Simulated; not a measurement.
The system is TiZn3.

```xyz
4
Lattice="3.8808 0.0000 0.0000 0.0000 3.8808 0.0000 0.0000 0.0000 3.8808" Properties=species:S:1:pos:R:3 pbc="T T T"
Zn    1.9404    0.0000    1.9404
Zn    1.9404    1.9404    0.0000
Zn    0.0000    1.9404    1.9404
Ti    0.0000    0.0000    0.0000
```

The cell comes from a database or a generator and needn't be the stable form of this composition.

Base run:

| Property | Result |
| --- | --- |
| Program | unnamed code |
| Functional | PBE |
| Potentials or basis | built-in PAW |
| Cutoff | 420 eV (not typed: the program's choice for these potentials) |
| k mesh | 5 × 5 × 5 |
| Occupations | fermi-dirac, width 0.05 eV |
| Spin | no spin polarisation |
| Hubbard terms | Ti d U = 6 eV |

Its results: band gap on the k mesh none (metal or under the smearing width); pressure 8.8 GPa.

Problem. The run is repeated on the same cell with these changes: hubbard terms from Ti d U = 6 eV to none; hubbard projectors from ortho-atomic (the default) to none. What comes out?

Solution. Band gap on the k mesh none (metal or under the smearing width); pressure 3.4 GPa.

Caveats: U without spin polarisation on a metal has little footing (some runs); the U is typed as a test and isn't derived for this compound (some runs).

Wall-clock times with 4 atoms in the input: PBE single point, 0.66 s; PBE+U single point, 1.5 s. They ran on 2 threads of Arm Neoverse V2. Launch command: `dft run input.yaml --threads 2 --pin off --max-ram 5632MiB --backend cpu --events-out ev --progress --plain --runs-dir out`. Each time covers all that its run computed. The hosts were shared, and the program was a development build.
